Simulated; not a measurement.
**MgF2: from supercell energies to defect levels (V on the Mg site)**

These are results of DFT PBE, scalar-relativistic, plane waves, PAW, not measurements. (420 eV cutoff, 2×2×2 k-mesh, shifted by half a step, Gaussian smearing of 0.01 eV, collinear spin)

Host crystal, relaxed:

```xyz
6
Lattice="4.6976 0.0000 0.0000 0.0000 4.6976 0.0000 0.0000 0.0000 3.0930" Properties=species:S:1:pos:R:3 pbc="T T T"
Mg    2.3488    2.3488    1.5465
Mg    0.0000    0.0000    0.0000
F     3.2715    3.2715    0.0000
F     3.7748    0.9228    1.5465
F     1.4260    1.4260    0.0000
F     0.9228    3.7748    1.5465
```

The V on the Mg site was set at (0.500, 0.500, 0.500) of the host cell, in a supercell of 48 sites (546 Å³), relaxed at fixed cell in each charge q. The host's Kohn–Sham gap is 6.84 eV and its static dielectric constant 5.6 (mean). For each charge: the supercell's free energy over the neutral one with q electrons exchanged at the valence band top, F(q) − F(0) + qE_v; the image-charge term; and the term that aligns the potential far from the defect with the host's.

```
 q F(q) − F(0) + qE_v (eV) image charge (eV) alignment (eV)
+1                   -4.528              0.453           0.136
 0                    0.000              0.000           0.000
-1                    7.568              0.453          -0.302
```

Q: Add the terms and find the levels between neighbouring charges, ε(q/q′) = [A(q′) − A(q)]/(q − q′), with and without the two corrections.

A: A(q): -3.940 eV for +1, 0.000 eV for 0, 7.719 eV for -1.
```
 level corrected (eV over E_v) uncorrected (eV)
(+1/0)                     3.94              4.53
(0/-1)                     7.72              7.57
```

As a check, a point charge in a simple cubic cell of this volume has q²αe²/(2εL) = 0.444 q² eV (e² = 14.40 eV Å, α = 2.837, L = 8.17 Å); the shape of the real cell and the anisotropy of ε can change it somewhat. The term grows as q², so it pushes donor levels down and acceptor levels up. The program doubts the alignment for q = +1, so levels beside it are uncertain by about that term.

Q: Which of these charges is lowest with the Fermi level at the valence band top, at mid-gap and at the conduction band bottom?

A: The line A(q) + qE_F that lies lowest gives the charge: +1 at E_F = 0.00 eV, +1 at E_F = 3.42 eV, 0 at E_F = 6.84 eV. (0/-1) falls outside this Kohn–Sham gap, so the change of charge isn't reached within it; the real gap is usually wider and may hold a localised level, while a level that comes from a carrier in the host's bands only marks the band edge and moves with it. In charge -1 the cell has partly filled levels, from a carrier spread over the host's bands, a defect level that the small cell broadens into a band, or a degenerate defect level that the symmetric start can't split, so the levels beside it are doubtful. In charge -1 the extra carrier may sit in the host's bands, sampled away from their edge; a term of -0.88 eV would put the level beside it at that edge (it also undoes corrections that don't apply to a spread carrier) and isn't included above. Charges beyond those computed could lie lower near the band edges.

Q: The neutral defect forms at 3.30 eV with atoms taken from and returned to the elements. What are the formation energies at those three Fermi levels, and what share of sites would hold the defect at 1200 K with E_F at mid-gap, if the host still stood at that temperature?

A: E_f = E_f(0) + A(q) + qE_F = -0.64, 2.78, 3.30 eV. In the dilute limit the share is exp(−E_f/k_BT) = exp(−2.777/0.1034) = 2.2×10⁻¹², leaving out degeneracy and vibrational entropy. A negative value marks a Fermi level that can't be reached at these chemical potentials: the defect would form first and pull it back. Both elements stand at their elemental potentials, a limit that the host or competing compounds often put out of reach. The small cell and the narrow Kohn–Sham gap leave errors of tenths of an eV or more, which change the share by orders of magnitude.

Run times: 4 of the runs behind this (inputs of 2 to 48 atoms) took 3.8 to 98 s of wall time each, on 1 to 4 threads of AMD EPYC 7R43 (Zen 3) or Arm Neoverse V1 (where recorded). For example: PBE single point (48 atoms), 11 s on 4 threads; PBE relaxation (47 atoms), 98 s on 4 threads. Launch command of the longest: `dft run input.yaml --threads 4 --pin off --max-ram 6144MiB --backend cpu --events-out ev --progress --plain --runs-dir out`. The times give a sense of scale, and aren't a controlled comparison. Some machines were shared, and the program was a development build.
